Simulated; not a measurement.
One structure, 3 elements: SnP, SnAs, SnSb

Plane-wave DFT with scalar-relativistic PAW potentials, cutoff 420 eV, Γ-centred meshes chosen by cell and gap, Gaussian smearing with energies taken to zero width. Every cell was relaxed (cell and atoms) in a run of its own, within the symmetry of its start. Functional: PBEsol.

All members share space group Fm-3m and the same sites; only the element on one set of sites changes (P, As, Sb). Members needn't be the stable form of their composition. Energies over the elements, where given, are against the elements' standard states in the same functional (H₂, N₂, O₂ and halogens uncorrected, Hg as a solid). The first member:

Space group Fm-3m (No. 225). a = 5.513 Å, b = 5.513 Å, c = 5.513 Å, α = 90.00°, β = 90.00°, γ = 90.00°
```
atom site symmetry x y z
  Sn    4a m-3m  0.0000  0.0000  0.0000
   P    4b m-3m  0.5000  0.0000  0.0000
```

```csv
compound,V (Å³/atom),a (Å),energy over elements (eV/atom)
SnP,20.95,5.513,-0.070
SnSb,28.18,6.086,-0.021
```

Predict the member with As.

V (Å³/atom) 23.31, a (Å) 5.713, energy over elements (eV/atom) -0.092. Interpolating linearly in period between P and Sb would give 24.56 Å³/atom (5.4 % too large), with -0.045 eV/atom over the elements. Over the whole series the volume grows at each step down the group; all are metallic on the mesh; binding against the elements is strongest for As.

Spin-orbit coupling is left out, which matters for the bands of heavy elements.

Cost: 7 timed runs behind this (inputs of 2 to 4 atoms) took 4.8 to 62 s of wall time each (median 14 s), on 1 to 4 threads of Arm Neoverse V1 or Arm Neoverse V2 (where recorded). Launch command of the longest: `dft run input.yaml --threads 1 --pin off --max-ram 4096MiB --backend cpu --events-out ev --progress --plain --runs-dir out`. Some hosts were shared, and the program was a development build.
